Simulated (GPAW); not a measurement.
Runs of GPAW 26.7.0 on BP. It takes space group F-43m (No. 216, cubic). The conventional cell has a = 4.538 Å, b = 4.538 Å, c = 4.538 Å, α = 90.00°, β = 90.00°, γ = 90.00°. Around P (site symmetry -43m) lie 4 B at 1.97 Å. B (site symmetry -43m) has 4 P at 1.97 Å as nearest neighbours. 

| task | level | potentials or basis | cell | k mesh | cutoff (eV) | smearing | band path | band points | optimizer | fmax | max steps | grid spacing | gap on the mesh (eV) | pressure (GPa) | V0 of scaled cells (Å³/atom) | relaxed volume (Å³/atom) | B0 (GPa) |
| --- | --- | --- | --- | --- | --- | --- | --- | --- | --- | --- | --- | --- | --- | --- | --- | --- | --- |
| band structure | WC | PAW data sets generated in the run's folder for this functional, pw | as given | 10 × 10 × 10 | 800 | fermi-dirac 0.05 eV | GXWKGLUWLK,UX | 80 | - | - | - | - | 1.16 | -1.6 | - | - | - |
| equation of state | BP86+D4 | PAW data sets generated in the run's folder for this functional, pw | as given | 10 × 10 × 10 | 800 | fermi-dirac 0.05 eV | - | - | - | - | - | - | - | - | 11.33 | - | 171 |
| relaxation of cell and atoms | PBE+D3(BJ) | GPAW PAW data sets (gpaw-data 1.2.1), pw | relaxed | 10 × 10 × 10 | 800 | fermi-dirac 0.05 eV | - | - | BFGS | 0.02 eV/Å | 60 | - | 1.22 | 0.0 | - | 11.46 | - |
| band structure | PBE | JTH PAW 2.0, PBE, pw | as given | 10 × 10 × 10 | 800 | fermi-dirac 0.05 eV | GXWKGLUWLK,UX | 100 | - | - | - | - | 1.25 | (b) | - | - | - |
| band structure | r2SCAN | GPAW PAW data sets (gpaw-data 1.2.1), pw | as given | 10 × 10 × 10 | 800 | fermi-dirac 0.05 eV | GXWKGLUWLK,UX | 80 | - | - | - | - | 1.42 | (c) | - | - | - |
| equation of state | vdW-DF2 | GPAW PAW data sets (gpaw-data 1.2.1), pw | as given | 10 × 10 × 10 | 800 | fermi-dirac 0.05 eV | - | - | - | - | - | - | - | - | 12.25 | - | 146 |
| electron localisation function | PBE | GPAW PAW data sets (gpaw-data 1.2.1), pw | as given | 6 × 6 × 6 | 680 | fermi-dirac 0.01 eV | - | - | - | - | - | - | 1.33 | 1.5 | - | - | - |
| relaxation of cell and atoms | RPBE+D3(BJ) | the program's PAW data sets (release 1.2.1) made for this functional, pw | relaxed | 10 × 10 × 10 | 800 | fermi-dirac 0.05 eV | - | - | LBFGS | 0.02 eV/Å | 100 | - | 1.12 | -0.1 | - | 10.63 | - |
| band structure | vdW-DF2 | GPAW PAW data sets (gpaw-data 1.2.1), pw | as given | 10 × 10 × 10 | 800 | fermi-dirac 0.05 eV | GXWKGLUWLK,UX | 100 | - | - | - | - | (a) | - | - | - | - |
| equation of state | PBE | GPAW PAW data sets (gpaw-data 1.2.1), fd | as given | 10 × 10 × 10 | - | fermi-dirac 0.05 eV | - | - | - | - | - | 0.16 Å | - | - | 11.76 | - | 164 |
| equation of state | revPBE+D3 | the program's PAW data sets (release 1.2.1) made for this functional, pw | as given | 10 × 10 × 10 | 800 | fermi-dirac 0.05 eV | - | - | - | - | - | - | - | - | 11.65 | - | 164 |

Alike in all rows: no spin polarisation.

Q: Estimate the missing entries.

A: (a) 1.65; (b) 0.7; (c) 0.1.

Caveats: the PAW data sets were made with another functional, which shifts forces and pressure a little (some runs); the real-space grid changes only in steps as the cell moves (some runs); the program truncates these outside data sets (some runs); the cutoff is short for stress and forces, so pressures can be off by a GPa or more (some runs); the real-space grid adds noise to forces (some runs).

A k mesh can miss the band edges.

Not every run made on this cell is shown here.

Cost: 11 timed runs behind this (inputs of 2 atoms) took 3.4 s to 1.7 min of wall time each (median 50 s), on one thread of various AMD EPYC, Arm Neoverse and Intel Xeon processors. Among them: PBE band structure, 13 s; vdW-DF2 band structure, 32 s; RPBE+D3(BJ) cell relaxation, 50 s; BP86+D4 equation of state, 56 s; PBE equation of state, 91 s; vdW-DF2 equation of state, 1.7 min. Each time covers all that its run computed. The hosts were shared with other jobs, which can slow a run.
